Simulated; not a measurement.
Computed with DFT PBE, scalar-relativistic, plane waves, PAW. Settings: cutoff 420 eV, Γ-centred meshes spaced at most about 0.3 Å⁻¹, and about 0.25 Å⁻¹ or finer for metals (2π included), Gaussian smearing. No spin polarisation.

All energies are static (0 K, no zero-point motion).

Two forms of MoAs2 were relaxed alike.

A.

```
Mo As
1.0
     4.57276   -1.66328    0.00000
     4.57276    1.66328    0.00000
    -3.78512    0.00000    6.77955
Mo As
2 4
Direct
  0.34686 0.34686 0.29880
  0.65314 0.65314 0.70120
  0.64646 0.64646 0.03251
  0.35354 0.35354 0.96749
  0.90262 0.90262 0.60636
  0.09738 0.09738 0.39364
```

B.

```
Mo As
1.0
     1.56436    0.90318    7.10341
    -1.56436    0.90318    7.10341
     0.00000   -1.80636    7.10341
Mo As
1 2
Direct
  0.00000 0.00000 0.00000
  0.24612 0.24612 0.24612
  0.75388 0.75388 0.75388
```

**Question.** Which form is favoured at zero pressure, and by what margin per atom?

**Answer.** A is lower, by 201 meV/atom. A has space group C2/m (No. 12), 17.2 Å³/atom and no gap on its mesh; B has space group R-3m (No. 166), 20.1 Å³/atom and no gap. Counting As atoms around Mo (those within 1.25 times the shortest such distance or 1.15 times the sum of covalent radii), A has Mo 8 and B has Mo 6. A holds As–As pairs (shortest 2.47 Å); in B the shortest As–As distance is 3.13 Å. Origin: A, reached from a cell as deposited in COD, among other starts; B, invented.

No dispersion correction is applied, so the spacing and binding between layers, chains or molecules are poorly described (R-3m), and this can change margins and order among such cells. Cells relaxed within their symmetry can be saddle points.
